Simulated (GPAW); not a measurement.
# SnTe (Fm-3m) in GPAW: notebook

Aim: see how the results for SnTe move with the level of theory and the settings. Levels: rSCAN, TASK, BLYP. Tasks: equation of state, band structure.

All numbers are computed with GPAW 26.7.0; they aren't measurements. Logs are shortened: lines on timing, memory, paths and dates and some standing lists are left out, and cuts for length are marked. The log counts tension as positive stress, the text compression.

**The experiment to reproduce.**

From a printed reference work, textbook, for a bulk crystal of SnTe at 300 K: band gap 0.18 eV (direct).

The runs below are set against these values where they give the same quantity.

**1. The structure**

It takes space group Fm-3m (No. 225, cubic). The conventional cell has a = 6.302 Å, b = 6.302 Å, c = 6.302 Å, α = 90.00°, β = 90.00°, γ = 90.00°. Around Te (site symmetry m-3m) lie 6 Sn at 3.15 Å. Sn (site symmetry m-3m) has 6 Te at 3.15 Å as nearest neighbours.

**2. Equation of state, rSCAN**

Contents of run.py:

```python
from ase.eos import EquationOfState
from ase.io import Trajectory, read
from ase.units import GPa
from gpaw import GPAW, PW

atoms = read('POSCAR')

traj = Trajectory('eos.traj', 'w')
volumes, energies = [], []
for x in [0.94, 0.96, 0.98, 1.0, 1.02, 1.04, 1.06]:
    a = atoms.copy()
    a.set_cell(atoms.cell * x**(1 / 3), scale_atoms=True)
    calc = GPAW(mode=PW(600),
                xc='MGGA_X_RSCAN+MGGA_C_RSCAN',
                kpts={'size': (6, 6, 6), 'gamma': True},
                occupations={'name': 'fermi-dirac', 'width': 0.05},
                nbands=19,
                convergence={'density': 1e-05, 'energy': 1e-05},
                maxiter=150,
                txt=f'eos-{x:.2f}.txt')
    a.calc = calc
    energies.append(a.get_potential_energy(force_consistent=True))
    volumes.append(a.get_volume())
    p = -a.get_stress()[:3].mean() / GPa
    calc.write(f'eos-{x:.2f}.gpw')
    traj.write(a)
    print(f'{x:.2f} {volumes[-1]:10.4f} A^3 {energies[-1]:14.6f} eV {p:9.3f} GPa', flush=True)

v0, e0, B = EquationOfState(volumes, energies, eos='birchmurnaghan').fit()
print(f'V0 = {v0:.4f} A^3, E0 = {e0:.6f} eV, B0 = {B / GPa:.2f} GPa')
```

Contents of POSCAR:

```
SnTe
1.0
    0.0000000000      3.1508500000      3.1508500000
    3.1508500000      0.0000000000      3.1508500000
    3.1508500000      3.1508500000      0.0000000000
Te Sn
1 1
Direct
    0.5000000000      0.5000000000      0.5000000000
    0.0000000000      0.0000000000      0.0000000000
```

Potentials or basis: GPAW PAW data sets (gpaw-data 1.2.1), pw.

On the command line:

```
OMP_NUM_THREADS=1 python run.py
```

Standard output:

```text
__  _  _
 | _ |_)|_||  |
 |__||  | ||/\| - 26.7.0

Input parameters:
  mode=PW(ecut=600.0),
  convergence={'density': 1e-05, 'energy': 1e-05},
  kpts=MonkhorstPack(size=(6, 6, 6), gamma=True),
  maxiter=150,
  nbands=19,
  occupations=Occupations(name='fermi-dirac', width=0.05),
  xc=XC(name='MGGA_X_RSCAN+MGGA_C_RSCAN')

Diagonalizing LCAO Hamiltonian
Converting LCAO to pw mode

                Te

       Sn

Atoms  # Å, Bohr magnetons
|   | symbol |        x |        y |        z |    initial magnetic moments |
|---|--------|----------|----------|----------|-----------------------------|
| 0 |     Te | 3.086529 | 3.086529 | 3.086529 | ( 0.0000,  0.0000,  0.0000) |
| 1 |     Sn | 0.000000 | 0.000000 | 0.000000 | ( 0.0000,  0.0000,  0.0000) |

Unit cell  # Å
| periodic |        x |        y |        z |  lengths |    angles |
|----------|----------|----------|----------|----------|-----------|
|      yes | 0.000000 | 3.086529 | 3.086529 | 4.365011 | 60.000000 |
|      yes | 3.086529 | 0.000000 | 3.086529 | 4.365011 | 60.000000 |
|      yes | 3.086529 | 3.086529 | 0.000000 | 4.365011 | 60.000000 |

Number of symmetries: 48
[... 51 lines left out ...]

BZ-sampling:
  Number of BZ points: 216
  Number of IBZ points: 16

  Monkhorst-Pack size: [6, 6, 6]
  Monkhorst-Pack shift: [0.08333333333333333, 0.08333333333333333, 0.08333333333333333]

K-points  # in reciprocal-cell coordinates
|     |                                coordinates |     weight |
|-----|--------------------------------------------|------------|
|   0 | (  0.00000000,   0.00000000,   0.00000000) | 0.00462963 |
|   1 | (  0.16666667,   0.16666667,   0.00000000) | 0.02777778 |
|   2 | (  0.16666667,   0.16666667,   0.16666667) | 0.03703704 |
|   3 | (  0.33333333,   0.16666667,   0.16666667) | 0.05555556 |
|   4 | (  0.33333333,   0.33333333,  -0.33333333) | 0.05555556 |
|   5 | (  0.33333333,   0.33333333,   0.00000000) | 0.02777778 |
|   6 | (  0.33333333,   0.33333333,   0.16666667) | 0.11111111 |
|   7 | (  0.33333333,   0.33333333,   0.33333333) | 0.03703704 |
|   8 | (  0.50000000,   0.33333333,  -0.33333333) | 0.11111111 |
|   9 | (  0.50000000,   0.33333333,  -0.16666667) | 0.05555556 |
| ... |                                            |            |
|  15 | (  0.50000000,   0.50000000,   0.50000000) | 0.01851852 |

Plane wave coefficients: 1989
Cutoff: 600.0 eV

Spin-components: 1 (collinear spins)
Bands:           19
Projectors:      11
Spin-degeneracy: 2
Datatype:        complex128

Parallelization:
  kpt:    1
  domain: 1
  band:   1

Density:
  Valence electrons: 20.0
  Components: 1
  Grid points: [25 25 25]
  Charge: 0.0  # |e|

Potential:
  Grid points: [25 25 25]

species:
  Te:
    name:    Tellurium
    Z:       52.0
    valence: 6
    core:    46
    charge:  0.0  # [|e|]
    compensation charges:
      type: gauss
      rc: 0.36  # [Å]
      lmax: 2
    cutoffs:
      filter: 2.09  # [Å]
      core: 3.17  # [Å]
    projectors
    | kind |    occ | energy [eV] | rcut [Å] |
    |------|--------|-------------|----------|
    |   5s |  2.000 |     -15.089 |    1.180 |
    |   5p |  4.000 |      -5.955 |    1.196 |
    |    s |        |      12.123 |    1.180 |
    |    p |        |      21.256 |    1.196 |
    |    d |        |       0.000 |    1.238 |

    Using partial waves for Te as LCAO basis

  Sn:
    name:    Tin
    Z:       50.0
    valence: 14
    core:    36
    charge:  0.0  # [|e|]
    compensation charges:
      type: gauss
      rc: 0.38  # [Å]
      lmax: 2
    cutoffs:
      filter: 2.23  # [Å]
      core: 2.35  # [Å]
    projectors
    | kind |    occ | energy [eV] | rcut [Å] |
    |------|--------|-------------|----------|
    |   5s |  2.000 |     -10.538 |    1.201 |
    |   5p |  2.000 |      -3.696 |    1.270 |
    |   4d | 10.000 |     -25.845 |    1.185 |
    |    s |        |      16.674 |    1.201 |
    |    p |        |      23.515 |    1.270 |
    |    d |        |       1.367 |    1.185 |

    Using partial waves for Sn as LCAO basis

Reference energy: -352801.376741  # eV

eigensolver:
  PPCG
  Converge bands: occupied
  niter=2

density mixing:
  MSR1-Mixer
  Pratt-step length: 0.05
  Maximum mixing coefficient: 0.75
  Old densities: 10
  SVD Regularization: 0.005
  Good broyden scale: 1.0
  Trust region scale: 1.0
  Backstep threshold: 4.0
  History deletion threshold: 6.0
  Fourier metric: weight=20.0, sigma=0.015

occupation numbers:
  Fermi-Dirac:
    width: 0.0500  # eV

poisson solver:
  ecut: 4800.0  # eV

xc functional:
  name: MGGA_X_RSCAN+MGGA_C_RSCAN with 2 nearest neighbor stencil

convergence criteria:
- Maximum integral of absolute [dens]ity change: 1e-05 electrons / valence electron
- Maximum [total energy] change in last 3 cyles: 1e-05 eV / valence electron
- Maximum integral of absolute [eigenst]ate change: 4e-08 eV^2 / valence electron
maximum number of iterations: 150

SCF iterations
|iter     | |      energy | eigst |  dens |
|---------|-|-------------|-------|-------|
|iter:   1| |  -81.037900 | -0.01 |       |
|iter:   2| |  -76.780736 | -1.06 | -1.57 |
|iter:   3| |-22010.688804 | +3.26 | -1.48 |
|iter:   4| |  -67.978157 | +1.37 | +1.11 |
|iter:   5| |  -76.680091 | +0.31 | -0.77 |
|iter:   6| |  -76.803077 | -1.31 | -1.77 |
|iter:   7| |  -76.797668 | -2.97 | -1.72 |
|iter:   8| |  -76.796972 | -3.90 | -1.96 |
|iter:   9| |  -76.796334 | -4.64 | -2.34 |
|iter:  10| |  -76.796189 | -5.79 | -2.71 |
|iter:  11| |  -76.796046 | -5.31 | -2.84 |
|iter:  12| |  -76.796044c| -6.52 | -3.28 |
|iter:  13| |  -76.796046c| -6.71 | -3.48 |
|iter:  14| |  -76.796047c| -7.47c| -4.09 |
|iter:  15| |  -76.796047c| -8.09c| -4.90 |
|iter:  16| |  -76.796047c| -8.51c| -5.58c|

Converged in 16 steps
Energy contributions relative to reference atoms: (reference = -352801.376741)

Energy contributions:
  Kinetic:          23.541032
  Coulomb:         -21.897964
  Zero:              0.003137
  External:          0.000000
  Xc:              -78.440546
  Entropy:          -0.003413
  Spinorbit:         0.000000
  ----------------------------
  Free energy:     -76.797753
  Extrapolated:    -76.796047

dipole moment: (-20.821918, -20.821918, -20.821918)  # |e|*Ang

Fermi level: 7.359
Eigenvalues  # (at kpt = [0.000, 0.000, 0.000])
| band index |      eig [eV] | occ [0-2] |
|------------|---------------|-----------|
|          0 |       -15.607 |     2.000 |
|        ... |               |           |
|          2 |       -15.590 |     2.000 |
|          3 |       -15.590 |     2.000 |
|          4 |       -15.590 |     2.000 |
|          5 |        -6.711 |     2.000 |
|          6 |         2.816 |     2.000 |
|          7 |         4.601 |     2.000 |
|          8 |         4.601 |     2.000 |
|          9 |         4.601 |     2.000 |
|         10 |        10.832 |     0.000 |
|         11 |        10.832 |     0.000 |
|         12 |        10.832 |     0.000 |
|         13 |        12.136 |     0.000 |
|         14 |        12.136 |     0.000 |
|         15 |        12.136 |     0.000 |
|         16 |        14.369 |     0.000 |
|         17 |        14.421 |     0.000 |
|         18 |        14.421 |     0.000 |

Gap: 0.081 eV
Transition (v -> c):
  (s=0, k=15, n=9, [0.50, 0.50, 0.50]) -> (s=0, k=15, n=10, [0.50, 0.50, 0.50])
No difference between direct/indirect transitions

Stress tensor  # eV/Ang^3
|         x |         y |         z |
|-----------|-----------|-----------|
| -0.032086 |  0.000000 |  0.000000 |
|  0.000000 | -0.032086 | -0.000000 |
|  0.000000 | -0.000000 | -0.032086 |

# Writing to eos-0.94.gpw (mode='')
```

It took 8.2 min on 1 thread of Arm Neoverse V1, shared host; peak memory 0.97 GiB.

Results:

| Property | Result |
| --- | --- |
| Equilibrium volume | 32.45 Å³/atom (rough: see the caveat) |
| Bulk modulus | 43 GPa (rough) |

Energy against volume, from the lowest point:
| volume (Å³/atom) | energy (meV/atom) |
| --- | --- |
| 29.404 | 44.85 |
| 30.030 | 27.30 |
| 30.656 | 14.50 |
| 31.281 | 5.94 |
| 31.907 | 1.22 |
| 32.532 | 0.00 |
| 33.158 | 1.99 |

Caveat: the PAW data sets were made with another functional, which shifts forces and pressure a little.

**3. Band structure, TASK, spin-orbit coupling, no magnetisation**

Contents of run.py:

```python
import numpy as np
from ase import Atoms
from ase.dft.bandgap import bandgap
from ase.io import write
from ase.units import GPa
from gpaw import GPAW, PW
from gpaw.spinorbit import soc_eigenstates

atoms = Atoms(['Te', 'Sn'],
              cell=[[0.0, 3.15085, 3.15085],
                    [3.15085, 0.0, 3.15085],
                    [3.15085, 3.15085, 0.0]],
              scaled_positions=[[0.5, 0.5, 0.5],
                                [0.0, 0.0, 0.0]],
              pbc=True)

calc = GPAW(mode=PW(600),
            xc='MGGA_X_TASK+LDA_C_PW',
            kpts={'size': (6, 6, 6), 'gamma': True},
            occupations={'name': 'fermi-dirac', 'width': 0.05},
            nbands=19,
            convergence={'density': 1e-05, 'energy': 1e-05},
            maxiter=150,
            txt='gpaw.txt')
atoms.calc = calc
energy = atoms.get_potential_energy()
forces = atoms.get_forces()
stress = atoms.get_stress()
calc.write('gs.gpw')
write('result.traj', atoms)
print(f'Energy: {energy:.6f} eV')
print('Forces (eV/A):')
print(forces.round(4))
print('Stress (GPa):', (stress / GPa).round(3))
print('Fermi level:', round(calc.get_fermi_level(), 4), 'eV')
print(f'Gap: {bandgap(calc)[0]:.4f} eV, direct: {bandgap(calc, direct=True)[0]:.4f} eV')

path = atoms.cell.bandpath('GXWKGLUWLK,UX', npoints=60, eps=1e-4)
bs_calc = calc.fixed_density(kpts=path, symmetry='off', nbands=32,
                             convergence={'bands': 'CBM+6.0', 'eigenstates': 1e-6}, txt='bands.txt')
bs = bs_calc.band_structure()
bs.write('bs.json')
print(f'Gap on the path: {bandgap(bs_calc)[0]:.4f} eV')

soc = soc_eigenstates(bs_calc, theta=54.7, phi=45, ignore_xc_potential=True)
np.savetxt('soc_bands.dat', soc.eigenvalues(), fmt='%.4f')
mesh = soc_eigenstates('gs.gpw', theta=54.7, phi=45, ignore_xc_potential=True)
np.savetxt('soc_mesh.dat', mesh.eigenvalues(), fmt='%.4f')
print('Fermi level with spin-orbit coupling:', round(mesh.fermi_level, 4), 'eV')
```

Potentials or basis: GPAW PAW data sets (gpaw-data 1.2.1), pw.

On the command line:

```
OMP_NUM_THREADS=1 python run.py
```

Wall time 4.2 min (1 thread of Arm Neoverse V1, shared host); peak memory 0.44 GiB.

It converged, with:

| Property | Result |
| --- | --- |
| Free energy | 44.3694 eV |
| Pressure | 6.5 GPa |
| Band gap on the k mesh | 0.06 eV, direct |
| Band gap along the path | 0.06 eV, direct |

Levels at the corners of the path, in eV from the valence-band top:
```
point  band 17  band 18  band 19  band 20  band 21  band 22  band 23  band 24
    Γ    -2.52    -2.52    -2.51    -2.51     3.05     3.05     4.02     4.02
    X    -4.79    -4.79    -4.29    -4.29     2.88     2.88     5.07     5.07
    W    -5.57    -5.57    -1.25    -1.25     0.97     0.97     5.34     5.34
    K    -4.04    -4.04    -3.15    -3.15     3.11     3.11     3.74     3.74
    Γ    -2.52    -2.52    -2.51    -2.51     3.05     3.05     4.02     4.02
    L    -2.13    -2.13     0.00     0.00     0.06     0.06     0.53     0.53
    U    -4.04    -4.04    -3.15    -3.15     3.11     3.11     3.74     3.74
    W    -5.57    -5.57    -1.25    -1.25     0.97     0.97     5.34     5.34
    L    -2.13    -2.13     0.00     0.00     0.06     0.06     0.53     0.53
    K    -4.04    -4.04    -3.15    -3.15     3.11     3.11     3.74     3.74
    U    -4.04    -4.04    -3.15    -3.15     3.11     3.11     3.74     3.74
    X    -4.79    -4.79    -4.29    -4.29     2.88     2.88     5.07     5.07
```

Caveat: spin-orbit coupling was added after a scalar SCF, so levels and gaps hold it while energy, forces, pressure and moments don't; this program's spin-orbit splittings come out too wide for heavy elements; the PAW data sets were made with another functional, which shifts forces and pressure a little.

**4. Equation of state, BLYP**

Contents of run.py:

```python
from ase.eos import EquationOfState
from ase.io import Trajectory, read
from ase.units import GPa
from gpaw import GPAW, PW, setup_paths

setup_paths.insert(0, '.')

atoms = read('POSCAR')

traj = Trajectory('eos.traj', 'w')
volumes, energies = [], []
for x in [0.94, 0.96, 0.98, 1.0, 1.02, 1.04, 1.06]:
    a = atoms.copy()
    a.set_cell(atoms.cell * x**(1 / 3), scale_atoms=True)
    calc = GPAW(mode=PW(600),
                xc='BLYP',
                kpts={'size': (6, 6, 6), 'gamma': True},
                occupations={'name': 'fermi-dirac', 'width': 0.05},
                nbands=19,
                convergence={'density': 1e-05, 'energy': 1e-05},
                eigensolver='davidson',
                maxiter=150,
                txt=f'eos-{x:.2f}.txt')
    a.calc = calc
    energies.append(a.get_potential_energy(force_consistent=True))
    volumes.append(a.get_volume())
    p = -a.get_stress()[:3].mean() / GPa
    calc.write(f'eos-{x:.2f}.gpw')
    traj.write(a)
    print(f'{x:.2f} {volumes[-1]:10.4f} A^3 {energies[-1]:14.6f} eV {p:9.3f} GPa', flush=True)

v0, e0, B = EquationOfState(volumes, energies, eos='birchmurnaghan').fit()
print(f'V0 = {v0:.4f} A^3, E0 = {e0:.6f} eV, B0 = {B / GPa:.2f} GPa')
```

POSCAR is that of step 2.

Potentials or basis: PAW data sets generated in the run's folder for this functional, pw.

On the command line:

```
gpaw-setup -f BLYP Sn Te
OMP_NUM_THREADS=1 python run.py
```

Run time: 82 s. Hardware: 1 thread of Arm Neoverse V1, shared host; peak memory 0.22 GiB.

The run converged. Its results:

```
Equilibrium volume : 35.69 Å³/atom (rough: see the caveat)
Bulk modulus       : 35 GPa (rough)
```

Energy against volume, from the lowest point:
```tsv
volume (Å³/atom)	energy (meV/atom)
29.404	143.23
30.030	107.46
30.656	76.89
31.281	51.38
31.907	30.32
32.532	13.31
33.158	0.00
```

Caveat: the minimum lies near or beyond the end of the volumes run.

**5. How close it comes**

Step 3. A measured gap of SnTe is 0.18 eV (direct; 300 K; a printed reference work, textbook); the calculated 0.06 eV misses it by -0.12 eV. The value is that of TASK, without temperature or zero-point motion.
